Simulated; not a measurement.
# CaC2: uniaxial strain along a

One table from this session's results is given with a row withheld; the runs are named, their logs left out.

Method: DFT r2SCAN, scalar-relativistic, plane waves, PAW.

3 further runs of the same task are left out: 3 set aside as unsound or not needed.

## Starting point

The structure is orthorhombic, space group Immm (No. 71). Conventional cell: a = 3.778 Å, b = 4.871 Å, c = 5.330 Å, α = 90.00°, β = 90.00°, γ = 90.00°. Ca (site symmetry mmm) is surrounded by 8 C at 2.62 to 2.74 Å. C (site symmetry m2m) has 1 C at 1.25 Å as nearest neighbours.

As a file:

```cif
data_structure
_symmetry_space_group_name_H-M 'Immm'
_symmetry_Int_Tables_number 71
_cell_length_a 3.7783
_cell_length_b 4.8710
_cell_length_c 5.3298
_cell_angle_alpha 90.000
_cell_angle_beta 90.000
_cell_angle_gamma 90.000
_cell_volume 98.09
loop_
_atom_site_label
_atom_site_type_symbol
_atom_site_symmetry_multiplicity
_atom_site_Wyckoff_symbol
_atom_site_fract_x
_atom_site_fract_y
_atom_site_fract_z
_atom_site_occupancy
Ca1 Ca 2 a 0.00000 0.00000 0.00000 1
C1 C 4 h 0.50000 0.37183 0.00000 1
```

It goes back to an entry of the Materials Project, which need not be the stable form.

Set-up of the first run:

input.yaml reads:

```yaml
crystal:
  lattice:
    - [3.7782573536, 0.0, 0.0]
    - [0.0, 4.8709732753, 0.0]
    - [0.0, 0.0, 5.3298372065]
  atoms:
    - { symbol: Ca, position: [0.0, 0.0, 0.0] }
    - { symbol: Ca, position: [0.5, 0.5, 0.5] }
    - { symbol: C, position: [0.0, 0.8718310195, 0.5] }
    - { symbol: C, position: [0.0, 0.1281689805, 0.5] }
    - { symbol: C, position: [0.5, 0.3718310195, 0.0] }
    - { symbol: C, position: [0.5, 0.6281689805, 0.0] }
basis:
  ecutwfc: 500
kpoints:
  mp_grid: { grid: [6, 6, 4] }
hamiltonian:
  xc: r2scan
scf:
  occupations: { method: gaussian, width: 0.02 }
output:
  forces: true
  stress: true
  eigenvalues: true
```

Steps of the session up to this table: The unstrained reference; Band edges over the zone; At -1.5 %; Band edges over the zone at -1.5 %; At +1.5 %; Band edges over the zone at +1.5 %; At -3.0 %; Seeking the band edges at -3.0 %; The cell strained by +3.0 %; Seeking the band edges at +3.0 %; At -4.5 %; Band edges over the zone at -4.5 %.

One table of the session follows, with a row left open; its other results are not shown here.

Lengths are those of the vectors of the cell that was run; stresses in GPa:

| strain (%) | ΔE (meV/atom) | a (Å) | b (Å) | c (Å) | gap (eV) |
| --- | --- | --- | --- | --- | --- |
| -4.5 | 10.2 | 3.608 | 4.951 | 5.343 | 2.61 |
| -3.0 | 4.4 | 3.665 | 4.922 | 5.339 | 2.70 |
| -1.5 | 1.1 | 3.722 | 4.896 | 5.335 | 2.73 |
| +0.0 | 0.0 | 3.778 | 4.871 | 5.330 | 2.75 |
| +1.5 | ? | ? | ? | ? | ? |
| +3.0 | 4.0 | 3.892 | 4.826 | 5.317 | 2.79 |

Estimate the missing values for strain (%) = +1.5.

Worked estimate for «ΔE (meV/atom)». A straight line through the neighbours (0.0, 0.0) and (3.0, 4.0) gives 0.0 + (4.0 − 0.0) × (1.5 − 0.0) / (3.0 − 0.0) = 2.0; a parabola fitted to 3 rows on both sides gives 1.0.

**Answer.** ΔE (meV/atom): 1.0; a (Å): 3.835; b (Å): 4.848; c (Å): 5.324; gap (eV): 2.77. In «ΔE (meV/atom)» the line misses by +1.0 and the parabola by 0.0.

ΔE is over the unstrained cell. Stress in GPa, positive in compression, on the Cartesian axes of the input. Gaps are Kohn-Sham gaps over the whole zone.

To keep in mind: The gap runs from 2.61 eV at -4.5 % through 2.75 to 2.79 eV at +3.0 %.

Run times: 13 timed runs behind this (inputs of 3 to 6 atoms) needed 13 s to 2.4 min of wall time each (median 78 s), on one thread (processor not recorded). Of these: r2SCAN single point (6 atoms), 13 s; r2SCAN cell relaxation (6 runs, 3 to 6 atoms), 28 s to 2.4 min each. This isn't a like-for-like benchmark. The program was a development build.
